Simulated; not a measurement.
## ThSb: relaxation of cell and atoms

All numbers below come from DFT, r2SCAN, all-electron LAPW, scalar-relativistic.

Command: `dft run input.yaml --threads 1 --pin off --max-ram 2048MiB --backend cpu --events-out ev --progress --plain --runs-dir out` The run took about 25 s on 1 thread of a shared machine.

```yaml
crystal:
  lattice:
    - [0.0, 3.159, 3.159]
    - [3.159, 0.0, 3.159]
    - [3.159, 3.159, 0.0]
  atoms:
    - { symbol: Th, position: [0.0, 0.0, 0.0] }
    - { symbol: Sb, position: [0.5, 0.5, 0.5] }
kpoints:
  mp_grid: { grid: [9, 9, 9] }
scf:
  occupations: { method: fermi_dirac, width: 0.05 }
hamiltonian:
  xc: r2scan
  pseudopotentials: { kind: all_electron, lapw: { basis_error: 0.001 } }
output:
  forces: true
  stress: true
relax:
  f_tol: 0.005
  max_steps: 80
  cell: {}
```

No spin–orbit coupling, which matters for the heavy atoms here.

The geometry is COD entry 9008745, unchecked; take it as a test cell.

Each frame lists the cell vectors (Å), then Cartesian positions (Å); symmetry keeps all forces zero. Free energies count from the first step, -895784.7917 eV.

The walk took 5 evaluations in all; steps that aren't listed are left out.

Step 1: E = 0.0 meV, P = 2.44 GPa

```
cell 0.0000 3.1590 3.1590 3.1590 0.0000 3.1590 3.1590 3.1590 0.0000
Th    0.0000    0.0000    0.0000
Sb    3.1590    3.1590    3.1590
```

Step 2:

```
cell 0.0000 3.2342 3.2342 3.2342 0.0000 3.2342 3.2342 3.2342 0.0000
Th    0.0000    0.0000    0.0000
Sb    3.2342    3.2342    3.2342
```

Step 3: E = -13.0 meV, P = -0.17 GPa

```
cell 0.0000 3.1903 3.1903 3.1903 0.0000 3.1903 3.1903 3.1903 0.0000
Th    0.0000    0.0000    0.0000
Sb    3.1903    3.1903    3.1903
```

(1) Give the energy, pressure of step 2.

(2) How does the relaxation end?

## Answers

(1) E = +17.0 meV, P = -3.27 GPa, step rejected
```
Th    0.0000    0.0000    0.0000
Sb    3.2342    3.2342    3.2342
```

(2) It converges, with a = 6.377 Å, b = 6.377 Å, c = 6.377 Å, α = 90.00°, β = 90.00°, γ = 90.00° (conventional cell, space group Fm-3m). The last solve (on a basis chosen afresh for the final cell, so its energy is not quite comparable) gives E = -13.1 meV, P = -0.01 GPa:
```
cell 0.0000 3.1883 3.1883 3.1883 0.0000 3.1883 3.1883 3.1883 0.0000
Th    0.0000    0.0000    0.0000
Sb    3.1883    3.1883    3.1883
```
